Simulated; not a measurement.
# CuO (P1): a series of runs, part 2 of 2

The steps go on from the part before.

### Step 3. Relaxation of cell and atoms, RPBE

The input, input.yaml:

```yaml
crystal:
  lattice:
    - [0.0, 2.11656, 2.11656]
    - [2.11656, 0.0, 2.11656]
    - [2.11656, 2.11656, 0.0]
  atoms:
    - { symbol: Cu, position: [0.02949772, 0.02810087, 0.90802599] }
    - { symbol: O, position: [0.47050228, 0.47189913, 0.59197401] }
hamiltonian:
  xc: rpbe
  pseudopotentials: { kind: paw }
kpoints:
  mp_grid: { grid: [11, 11, 11] }
scf:
  occupations: { method: fermi_dirac, width: 0.05 }
output:
  forces: true
  stress: true
  eigenvalues: true
relax:
  f_tol: 0.01
  max_steps: 40
  cell: { stress_tol: 0.05 }
```

Potentials or basis: built-in PAW.

The run is started by

```console
dft run input.yaml --threads 2 --pin off --max-ram 5632MiB --backend cpu --events-out ev --progress --plain --runs-dir out
```

The program printed:

```text
Warning: RAYON_NUM_THREADS=2 ignored (pool sized by the plan → 2); use --threads N
Engine: dft, aarch64-unknown-linux-gnu
Pseudopotentials: kind: paw
Pseudopotential: Cu, paw, valence charge 19, recommended cutoff 420 eV (normal), Cu.paw
Pseudopotential: O, paw, valence charge 6, recommended cutoff 420 eV (normal), O.paw
Functional definition: RPBE
  parameter kappa = 0.804
  parameter beta = 0.06672455060314922
  exchange = rpbe_x(kappa = kappa, mu = beta*pi^2/3)
  correlation = pbe_c(beta = beta)
Crystal: 2 atoms, lattice volume = 18.964 Å³
Basis set: ecut = 420 eV, 339 PW (Γ), exchange–correlation on 48×48×48 points (8 copies of the dense FFT grid, shifted against one another)
Bands: 17, of which v1, the nominal top of the filled ones, is band 13 counted from 1 (12 counted from 0)
Symmetry: 1 space group operations
Space group: P1 (ITA 1), of the structure as read, at distance tolerance 2.7e-5 Å
k-points: 666 of 1331 (time reversal used)
Non-local potential: Cu, projectors of the file, l = 0: 3, l = 1: 2, l = 2: 3, l = 3: 1
Non-local potential: O, projectors of the file, l = 0: 2, l = 1: 2, l = 2: 1
PAW form: soft (Blöchl's): semilocal exchange-correlation on the pseudo side does not see the compensation charge
PAW frozen core: Cu, regenerated for the run's functional, and the local potential with it (the file was generated under x = pbe(κ = 0.804, μ = 0.2195149727645171), c = pbe(β = 0.06672455060314922))
PAW frozen core: O, regenerated for the run's functional, and the local potential with it (the file was generated under x = pbe(κ = 0.804, μ = 0.2195149727645171), c = pbe(β = 0.06672455060314922))
PAW one-centre angular grid: Cu, 590 points (default); XC on 64 Gauss nodes
PAW one-centre angular grid: O, 110 points (default); XC on 64 Gauss nodes
Initial density: superposition of atomic densities (neutral atoms: chi_scale 0, normalization atom), corrected by the library's trained network
Initial wavefunctions: pseudopotential atomic-orbital guess
Functional: x = rpbe, c = pbe(β = 0.06672455060314922)
SCF iter   1: F=—  HF=-7197.401895 eV  |F-HF|=—  |Δ(HF+E_count)|=         —  Δρ=1.06e-2  dr2=1.30e-2  ethr=1.77e-3  ⟨swp⟩=5.9  Hψ=50663  notcnv=0
preconditioner: auto → none  [metal: Δε(μ)=0.001 eV  Ē_g=15.118 eV  σ=0.050 eV  W_gap=0.01  n_scr=8 (ndim 8)  ℏωp=35.2 eV  f_vac=0.000  D(μ)=2.46/eV (n_scr^D=26)  sad-step TF]
SCF iter   2: F=—  HF=-7197.400193 eV  |F-HF|=—  |Δ(HF+E_count)|=   1.70e-3  Δρ=6.63e-3  dr2=7.35e-3  ethr=5.22e-5  ⟨swp⟩=2.0  Hψ=18345  notcnv=0
SCF iter   3: F=—  HF=-7197.398854 eV  |F-HF|=—  |Δ(HF+E_count)|=   1.34e-3  Δρ=1.59e-3  dr2=3.40e-4  ethr=2.94e-5  ⟨swp⟩=1.9  Hψ=13011  notcnv=0
[... 124 lines left out ...]
basis re-selected at this cell: Δ(F+E_penalty+E_count) = -1.574e-4 eV, ΔP = +0.002 GPa vs the last step (what re-selecting the basis moved, of the pressure what is left beyond the Pulay correction that the steps carried, after the strain that the cell walked since its last selection, with what the two solves' SCF thresholds leave and, on support functions, any second-order correction that the steps lacked; it is no measure of the basis error at this ecutwfc). This SCF's stress stands 2.92e-2 GPa from its target on what of the cell is left free (relax.cell.stress_tol is 5.00e-2 GPa) and its largest allowed force component is 1.37e-4 eV/Å (relax.f_tol is 1.00e-2 eV/Å): within both
SCF converged after 8 iterations
Free energy (F): -7197.845010 eV
Harris-Foulkes:  -7197.845010 eV  (|F-HF|=0.00e0)
Internal energy: -7197.831711 eV  (E = F + TS)
E sigma→0 (E₀):  -7197.838361 eV
Entropy (-TS):   -0.013299 eV (-6.650 meV/atom)
Fermi energy:    12.459218 eV
--- Per-component energies (eV) ---
  E_band       = -407.747768
  E_kinetic    = 469.665722
  E_local      = -4676.268277  (includes V_loc(G=0)·N_el)
  E_nonlocal   = 443.075295
  E_hartree    = 2027.136873
  E_xc         = -161.351150
  E_vxc        = -206.631240  (∫ρ·V_xc dr)
  E_paw        = -1830.589290  (= ΣΔE_a)
  E_vpaw       = -491.865454  (= ΣTr[D̂ρ^β])
  E_aug_tail   = 0.002440  (compensation charges beyond the density's cutoff)
  E_ewald      = -3469.440161
  E_core_change = -0.063162  (= ΣΔE_core)
  E_smearing   = -0.013299  (= −TS)
  E_closure    = -0.000000  (closes the sum)
  Σ components = -7197.845010   (vs F -7197.845010, Δ=0.00e0)
--- Forces (eV/Å), atoms counted from 1 ---
  atom   1  Cu    -0.00013669    -0.00006755     0.00004642
  atom   2  O      0.00013669     0.00006755    -0.00004642
  max |Σ_I F_I| component: 3.16e-11 eV/Å
--- Stress (GPa, compression-positive) ---
        0.019684      -0.001444       0.002236
       -0.001444       0.020473       0.002550
        0.002236       0.002550       0.028149
  P = ⅓ Tr σ = 0.0228 GPa (0.228 kbar)
--- Band table (eV; the first three rows and the last of 666) ---
  k-point 0: bands = ["-99.6862", "-56.9903", "-56.9897", "-56.9896", "-6.8197", "10.1764", "10.1766", "10.1777", "10.2472", "10.2485", "10.2487", "10.4243", "10.4244", "13.7430", "30.5844", "30.9258", "30.9270"]
  k-point 1: bands = ["-99.6861", "-56.9910", "-56.9901", "-56.9898", "-6.7397", "9.3831", "9.5855", "9.5861", "10.2456", "10.2461", "10.4704", "11.0835", "11.0835", "14.3614", "28.3043", "30.4930", "30.4963"]
  k-point 2: bands = ["-99.6859", "-56.9936", "-56.9906", "-56.9902", "-6.5169", "8.1514", "8.9381", "8.9386", "10.3572", "10.3575", "10.6131", "11.7988", "11.7993", "15.5868", "25.9146", "29.2286", "29.2344"]
  k-point 665: bands = ["-99.6853", "-57.0023", "-56.9924", "-56.9920", "-5.6469", "5.5187", "7.7897", "7.8464", "10.7236", "10.7404", "11.1276", "12.8425", "13.1140", "18.6674", "21.6550", "25.4182", "26.2618"]
--- Relaxed structure (8 steps of the walk, 8 accepted, 2 SCFs on fresh bases) ---
  F+E_penalty+E_count = -7197.84501014 eV   max|allowed force component| = 1.367e-4 eV/Å   (the final SCF, on the basis selected at the relaxed cell)
  cell:  # Å, volume = 19.7782 Å³
    - [-1.830829052419284e-5, 2.1465656192313722, 2.1459707708144657]
    - [2.1466313206918475, -2.5044828410147473e-5, 2.145977507352352]
    - [2.146710790335398, 2.146651825412809, -0.00010451447196109334]
  atoms:
    - { symbol: Cu, position: [-2.833210876904319e-6, 5.624969147623378e-7, 1.0000061482477478] }
    - { symbol: O, position: [0.5000028332108766, 0.4999994375030849, 0.4999938517522521] }
```

Run time: 2.4 min. Hardware: 2 threads of Arm Neoverse V1, shared host; peak memory 0.56 GiB.

Results:

```
Free energy                            : -7197.8450 eV
Relaxed volume                         : 9.89 Å³/atom
Relaxed cell                           : a = 3.035 Å, b = 3.035 Å, c = 3.036 Å, α = 60.00°, β = 60.00°, γ = 60.01°
Space group after relaxing (to 0.05 Å) : Fm-3m (No. 225)
Energy gained by relaxing              : 223.1 meV/atom
Ionic steps                            : 10
Pressure after relaxing                : 0.0 GPa
Band gap on the k mesh                 : none (metal or under the smearing width)
```

The path:
```csv
step,energy change (eV),largest force (eV/Å),volume (Å³)
1,0.0000,1.0355,18.96
2,-0.1221,0.6133,20.11
3,-0.1689,0.3906,21.07
4,-0.4115,0.1791,20.35
5,-0.4413,0.0024,19.68
6,-0.4419,0.0007,19.74
7,-0.4419,0.0001,19.74
8,-0.4462,0.0001,19.74
9,-0.4461,0.0002,19.78
10,-0.4462,0.0002,19.78
```

Final structure:
```
Cu O
1.0
    -0.00002    2.14657    2.14597
     2.14663   -0.00003    2.14598
     2.14671    2.14665   -0.00010
Cu O
1 1
Direct
  0.00000 0.00000 0.00001
  0.50000 0.50000 0.49999
```

Levels at points of the mesh, in eV from the Fermi level:
| k point | band 9 | band 10 | band 11 | band 12 | band 13 | band 14 | band 15 | band 16 | band 17 |
| --- | --- | --- | --- | --- | --- | --- | --- | --- | --- |
| (0.00, 0.00, 0.00) | -2.21 | -2.21 | -2.21 | -2.03 | -2.03 | 1.28 | 18.13 | 18.47 | 18.47 |

Caveat: the plane-wave basis is chosen anew once the cell has moved, so the energies of steps on either side of that aren't comparable; the pressure holds a Pulay correction of +0.7 GPa for the finite cutoff; an odd number of electrons without spin polarisation forces a metal; a magnetic or distorted state may lie lower; the run has no spin polarisation; semilocal functionals often make such compounds metallic where correlation or magnetic order opens a gap, which also shifts bond lengths; the PAW data sets come from PBE, with cores solved anew for the run's functional, which leaves a small shift of forces and pressure.

### Step 4. Single point, PBE

Changes to input.yaml since step 3:

```diff
@@ -9,3 +9,3 @@
 hamiltonian:
-  xc: rpbe
+  xc: pbe
   pseudopotentials: { kind: paw }
@@ -15,2 +15,4 @@
   occupations: { method: fermi_dirac, width: 0.05 }
+basis:
+  ecutwfc: "250 eV"
 output:
@@ -19,5 +21,5 @@
   eigenvalues: true
-relax:
-  f_tol: 0.01
-  max_steps: 40
-  cell: { stress_tol: 0.05 }
+  write_density: true
+  write_potential: true
+  elf: true
+  volumetric_format: npy
```

Potentials or basis: built-in PAW.

The run is started by

```console
dft run input.yaml --threads 2 --pin off --max-ram 5632MiB --backend cpu --events-out ev --progress --plain --runs-dir out
```

The program printed:

```text
Warning: basis.ecutwfc = 250 eV is below the records' recommended 420 eV, and the density's cutoff is lower with it unless basis.ecutrho_ratio is high enough to keep the records' density cutoff: compare with a run at a higher cutoff
Warning: RAYON_NUM_THREADS=2 ignored (pool sized by the plan → 2); use --threads N
Engine: dft, aarch64-unknown-linux-gnu
Pseudopotentials: kind: paw
Pseudopotential: Cu, paw, valence charge 19, recommended cutoff 420 eV (normal), Cu.paw
Pseudopotential: O, paw, valence charge 6, recommended cutoff 420 eV (normal), O.paw
Functional definition: PBE
  parameter kappa = 0.804
  parameter beta = 0.06672455060314922
  exchange = pbe_x(kappa = kappa, mu = beta*pi^2/3)
  correlation = pbe_c(beta = beta)
Crystal: 2 atoms, lattice volume = 18.964 Å³
Basis set: ecut = 250 eV, 169 PW (Γ), exchange–correlation on 32×32×32 points (8 copies of the dense FFT grid, shifted against one another)
[... 36 lines left out ...]
  E_vxc        = -209.881372  (∫ρ·V_xc dr)
  E_paw        = -1855.878731  (= ΣΔE_a)
  E_vpaw       = -561.573469  (= ΣTr[D̂ρ^β])
  E_aug_tail   = -0.002373  (compensation charges beyond the density's cutoff)
  E_ewald      = -3485.109627
  E_smearing   = -0.019584  (= −TS)
  E_closure    = -0.000000  (closes the sum)
  Σ components = -7186.396854   (vs F -7186.396854, Δ=0.00e0)
--- Forces (eV/Å), atoms counted from 1 ---
  atom   1  Cu     0.79928620     0.71387233    -0.45424460
  atom   2  O     -0.79928452    -0.71387121     0.45424555
  max |Σ_I F_I| component: 1.68e-6 eV/Å
--- Stress (GPa, compression-positive) ---
       22.683140      -6.150252       5.236318
       -6.150252      21.522320       4.992077
        5.236318       4.992077      17.815237
  P = ⅓ Tr σ = 20.6736 GPa (206.736 kbar)
--- Band table (eV; the first three rows and the last of 666) ---
  k-point 0: bands = ["-100.0825", "-57.4654", "-57.4419", "-57.3151", "-7.0497", "8.2007", "8.2598", "8.8987", "10.0979", "10.1271", "12.2407", "12.4891", "12.5156", "14.3843", "30.0474", "31.3438", "31.4674"]
  k-point 1: bands = ["-100.0745", "-57.4627", "-57.4392", "-57.3089", "-6.9714", "8.1043", "8.1637", "8.6645", "10.1422", "10.1675", "11.8502", "12.6067", "12.6337", "15.0760", "28.4823", "31.0852", "31.1992"]
  k-point 2: bands = ["-100.0683", "-57.4623", "-57.4388", "-57.3072", "-6.7568", "7.8581", "7.9008", "7.9957", "10.2281", "10.2471", "11.4284", "12.8958", "12.9206", "16.3551", "26.2671", "30.0908", "30.1703"]
  k-point 665: bands = ["-100.0235", "-57.4525", "-57.4076", "-57.2788", "-5.9034", "5.5488", "7.6567", "8.5846", "10.4204", "10.4981", "11.0393", "12.5045", "13.0818", "19.9489", "22.1817", "26.7096", "29.0852"]
```

rho_z.tsv:

```text
# z_ang	rho[e/angstrom^3]
# format = dft-planar-average/11
# lattice	0.000000000	2.116560000	2.116560000
# lattice	2.116560000	0.000000000	2.116560000
# lattice	2.116560000	2.116560000	0.000000000
# sites	2
# site	29	1.981368667	1.984325184	0.121910872
# site	8	2.251751333	2.248794816	1.994649128
0.000000	2.335316e0
0.187079	1.239326e0
0.374158	5.996812e-1
0.561238	3.210529e-1
0.748317	2.416291e-1
0.935396	2.766711e-1
[... 8 lines left out ...]
2.619109	3.405836e0
2.806189	3.361636e0
```

v_z.tsv:

```text
# z_ang	v_es[eV]	v_tot[eV]
# format = dft-planar-average/11
# xc	pbe
# density_cutoff_ev	1000
# datasets	Cu=:simpson_from_first_knot:soft	O=:simpson_from_first_knot:soft
# lattice	0.000000000	2.116560000	2.116560000
# lattice	2.116560000	0.000000000	2.116560000
# lattice	2.116560000	2.116560000	0.000000000
# sites	2
# site	29	1.981368667	1.984325184	0.121910872
# site	8	2.251751333	2.248794816	1.994649128
0.000000	2.708773e0	-9.204723e0
0.187079	4.909453e0	-6.225093e0
0.374158	7.915480e0	-2.354733e0
0.561238	1.100650e1	1.494555e0
0.748317	1.328780e1	4.044483e0
0.935396	1.395946e1	4.393378e0
[... 8 lines left out ...]
2.619109	9.948212e-1	-1.239171e1
2.806189	1.508148e0	-1.118330e1
```

Wall time 10 s (2 threads of Arm Neoverse V1, shared host); peak memory 0.42 GiB.

What came out:

| Property | Result |
| --- | --- |
| Free energy | -7186.3969 eV |
| Pressure | 20.7 GPa |
| Largest force | 1.164 eV/Å |
| Band gap on the k mesh | none (metal or under the smearing width) |

Forces in eV/Å, atoms in the order of the input:
```
Cu   0.799  0.714 -0.454
O   -0.799 -0.714  0.454
```

Caveat: so large a pressure means that the cell lies far from this level's equilibrium, or that cutoff or potentials fall short; the pressure holds a Pulay correction of +200.0 GPa for the finite cutoff; an odd number of electrons without spin polarisation forces a metal; a magnetic or distorted state may lie lower; the run has no spin polarisation; semilocal functionals often make such compounds metallic where correlation or magnetic order opens a gap, which also shifts bond lengths; the cutoff lies under the one recommended for these potentials. With open d or f shells a metallic result of PBE can be an artefact of self-interaction; +U or a hybrid may open a gap.

### Step 5. Single point, PBE

Changes to input.yaml since step 4:

```diff
@@ -16,3 +16,3 @@
 basis:
-  ecutwfc: "250 eV"
+  ecutwfc: "800 eV"
 output:
@@ -21,5 +21 @@
   eigenvalues: true
-  write_density: true
-  write_potential: true
-  elf: true
-  volumetric_format: npy
```

The run is started by

```console
dft run input.yaml --threads 2 --pin off --max-ram 5632MiB --backend cpu --events-out ev --progress --plain --runs-dir out
```

Run time: 22 s. Hardware: 2 threads of Arm Neoverse V1, shared host; peak memory 0.8 GiB.

The run converged. Its results:

- Free energy: -7190.5400 eV
- Pressure: 18.4 GPa
- Largest force: 0.932 eV/Å
- Band gap on the k mesh: none (metal or under the smearing width)

Forces in eV/Å, atoms in the order of the input:
```
Cu   0.623  0.567 -0.398
O   -0.623 -0.567  0.398
```

Stress tensor (GPa, compression positive):
```
19.92 -4.30  3.57
-4.30 19.06  3.37
 3.57  3.37 16.34
```

Levels at points of the mesh, in eV from the Fermi level:
| k point | band 9 | band 10 | band 11 | band 12 | band 13 | band 14 | band 15 | band 16 | band 17 |
| --- | --- | --- | --- | --- | --- | --- | --- | --- | --- |
| (0.00, 0.00, 0.00) | -2.50 | -2.47 | -0.54 | -0.23 | -0.20 | 1.44 | 16.89 | 18.07 | 18.20 |

Caveat: so large a pressure means that the cell lies far from this level's equilibrium, or that cutoff or potentials fall short; an odd number of electrons without spin polarisation forces a metal; a magnetic or distorted state may lie lower; the run has no spin polarisation; semilocal functionals often make such compounds metallic where correlation or magnetic order opens a gap, which also shifts bond lengths.

### Step 6. The runs side by side

```csv
task,level,U,cell,cutoff (eV),hubbard projectors,double counting,gap on the mesh (eV),pressure (GPa),relaxed volume (Å³/atom),largest force (eV/Å)
relaxation of cell and atoms,PBE+U,Cu d U = 4.5 eV,relaxed,420,ortho-atomic (the default),fll (the default),none,0.0,9.69,-
relaxation of cell and atoms,RPBE,-,relaxed,420,-,-,none,0.0,9.89,-
single point,PBE,-,as given,250,-,-,none,20.7,-,1.16
single point,PBE,-,as given,800,-,-,none,18.4,-,0.93
```

Alike in all rows: potentials or basis built-in PAW; no spin polarisation; k mesh 11 × 11 × 11; smearing fermi-dirac 0.05 eV.

Caveats: an odd number of electrons without spin polarisation forces a metal; a magnetic or distorted state may lie lower; the run has no spin polarisation; semilocal functionals often make such compounds metallic where correlation or magnetic order opens a gap, which also shifts bond lengths (some runs); the plane-wave basis is chosen anew once the cell has moved, so the energies of steps on either side of that aren't comparable (some runs); so large a pressure means that the cell lies far from this level's equilibrium, or that cutoff or potentials fall short (some runs); the electronic state changed during the relaxation (some runs).

Total energies depend on the potentials used, so only differences within one code and one set of settings carry meaning.
